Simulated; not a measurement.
K₂Sn₂O₃ — ⁴¹K NMR of the central transition

Cell: a Materials Project structure (computed, not necessarily an observed phase), taken as it stands.

Space group I2_13 (No. 199); a = 8.3569 Å.

| site | Wyckoff | site symmetry | x | y | z |
| --- | --- | --- | --- | --- | --- |
| K | 8a | .3. | 0.2403 | 0.7597 | 0.2597 |
| Sn | 8a | .3. | 0.0043 | 0.0043 | 0.0043 |
| O | 12b | 2.. | 0.7500 | 0.4820 | 0.5000 |

One atom of each set is listed; the run and its k-mesh use a cell of 14 atoms with edges of 7.24, 7.24, 7.24 Å.

The numbers come from a DFT calculation (LDA, plane waves and PAW, scalar-relativistic, 420 eV cutoff, Γ-centred 4×4×4 k-points, Fermi–Dirac smearing 0.02 eV).

⁴¹K has I = 3/2 and Q = 73.40 mb (Pyykkö 2018); at 11.7 T its Larmor frequency is ν₀ = 12.8 MHz. Only the quadrupole interaction is simulated: positions count from each site's isotropic chemical shift, and J coupling is left out, as are shift anisotropy and dipolar coupling, which fast spinning averages.

Simulated pattern of one K site (fast magic-angle spinning, Gaussian broadening 0.1 kHz):

```csv
offset (kHz),height
-2.750,0
-2.685,1
-2.621,3
-2.556,5
-2.491,5
-2.427,5
-2.362,5
-2.298,5
-2.233,5
-2.168,5
-2.104,5
-2.039,6
-1.975,6
-1.910,6
-1.845,6
-1.781,7
-1.716,19
-1.652,64
-1.587,74
-1.523,54
-1.458,45
-1.393,40
-1.329,38
-1.264,36
-1.200,35
-1.135,35
-1.070,35
-1.006,35
-0.941,35
-0.877,37
-0.812,38
-0.748,40
-0.683,43
-0.618,47
-0.554,55
-0.489,71
-0.425,100
-0.360,68
-0.295,11
-0.231,0
```

Q: Which |C_Q| and η does the pattern imply?

A: The pattern spans 2.26 kHz before broadening and its centre of gravity is at -1.05 kHz, which fixes P_Q; the places of the horns and steps fix η. That gives P_Q = 0.734 MHz, |C_Q| = 0.734 MHz and η = 0.00. The sign of C_Q can't be read from the pattern.

An axis of threefold or higher order runs through K, so V_zz lies along it and η is zero.

The largest force is 0.3 eV/Å, so the atoms aren't at the calculated equilibrium and relaxing them would move these values.

Timing: the run behind this (14 atoms in its input) needed 25 s of wall time on one thread of Arm Neoverse V2. Launch command: `dft run input.yaml --threads 1 --pin off --max-ram 2560MiB --backend cpu --events-out ev --progress --plain --runs-dir out`. The host was shared, so the time is rough. The program was a development build.
